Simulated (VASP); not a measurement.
Crystal: ScF3.

```
Sc F
1.0
     4.01245    0.00000    0.00000
     0.00000    4.01245    0.00000
     0.00000    0.00000    4.01245
Sc F
1 3
Cartesian
  0.0000 0.0000 0.0000
  0.0000 0.0000 2.0062
  0.0000 2.0062 0.0000
  2.0062 0.0000 0.0000
```

| Quantity | Value |
| --- | --- |
| Program | VASP 6.6.1 |
| Task | relaxation of cell and atoms |
| Functional | PBE |
| Potentials or basis | VASP PAW PBE potentials, release 64 (Sc_sv, F) |
| Cutoff | 600 eV |
| k mesh | 7 × 7 × 7 |
| Occupations | fermi-dirac, width 0.05 eV |
| Spin | no spin polarisation |

At the start: pressure 4.1 GPa; volume 16.15 Å³/atom.

Where does the relaxation end?

Over 3 steps the energy falls by 8.6 meV/atom and the volume is 16.84 Å³/atom (+4.3 %); space group Pm-3m (No. 221, to 0.05 Å).

The path:
```
step  energy change (eV)  largest force (eV/Å)  pressure (GPa)  volume (Å³)
   1              0.0000                0.0000            4.10        64.60
   2             -0.0288                0.0000           -1.47        68.54
   3             -0.0342                0.0000           -0.03        67.37
```

Final structure:
```cif
data_structure
_symmetry_space_group_name_H-M 'P 1'
_symmetry_Int_Tables_number 1
_cell_length_a 4.0691
_cell_length_b 4.0691
_cell_length_c 4.0691
_cell_angle_alpha 90.000
_cell_angle_beta 90.000
_cell_angle_gamma 90.000
_cell_volume 67.37
loop_
_atom_site_label
_atom_site_type_symbol
_atom_site_fract_x
_atom_site_fract_y
_atom_site_fract_z
_atom_site_occupancy
Sc1 Sc 0.00000 0.00000 0.00000 1
F1 F 0.00000 0.00000 0.50000 1
F2 F 0.00000 0.50000 0.00000 1
F3 F 0.50000 0.00000 0.00000 1
```

The PBE cell relaxation behind this (4 atoms in its input) took 78 s of wall time on one MPI rank of Intel Xeon Platinum 8488C (Sapphire Rapids). The command was `mpirun -np 1 vasp_std > vasp.out`. The host was shared, so the time is rough.
